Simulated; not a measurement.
Computed properties of TlSbTe₂

```
Tl Sb Te
1.0
     2.21250    1.27739    7.76767
    -2.21250    1.27739    7.76767
     0.00000   -2.55477    7.76767
Tl Sb Te
1 1 2
Cartesian
  0.0000 0.0000 0.0000
  0.0000 0.0000 11.6515
  0.0000 0.0000 5.6626
  0.0000 0.0000 17.6404
```

Atoms are numbered in the order listed.

The cell is COD entry 2310909, as deposited and not checked against the literature; nothing was relaxed.

No spin–orbit coupling, which matters for the heavy atoms here.

All numbers are computed: DFT, PBEsol, all-electron LAPW, scalar-relativistic; DFT, PBEsol, PAW with the program's default frozen-core files, scalar-relativistic.

For LAPW: a Γ-centred 9×9×9 k mesh, Fermi–Dirac smearing of 0.05 eV, basis error target 1 meV/atom, no spin polarisation. PAW takes a cutoff of 420 eV at this cell (files made with PBE, cores remade for this functional). The runs share mesh, smearing and spin set-up. Values come from LAPW unless marked.

```json
{
  "Pressure at this cell": "-1.09 GPa",
  "Band gap": "0.03 eV, direct at Γ (so small a gap may close at points that the mesh and path miss)",
  "Stress xx, yy, zz (compression positive)": "-0.89, -0.89, -1.50 GPa",
  "Largest force": "0.307 eV/Å on Te3",
  "Löwdin charges (with 0.12 e of the cell spilling out of the atomic basis, so their sizes and signs hang on that basis)": "Tl1 -0.17, Sb2 0.31, Te3 -0.01 e",
  "Bader charges (from the PAW run)": "Tl1 +0.35, Sb2 +0.57, Te3 -0.46 e",
  "Volume per atom": "32.93 Å³"
}
```

Timing: of two timed runs behind this (inputs of 4 atoms), the shorter took 65 s of wall time and the longer 2 min, on one thread of AMD EPYC 7R43 (Zen 3). Launch command: `dft run input.yaml --threads 1 --pin off --max-ram 4096MiB --backend cpu --events-out ev --progress --plain --runs-dir out`. The hosts were shared, so the times are rough. The program was a development build.
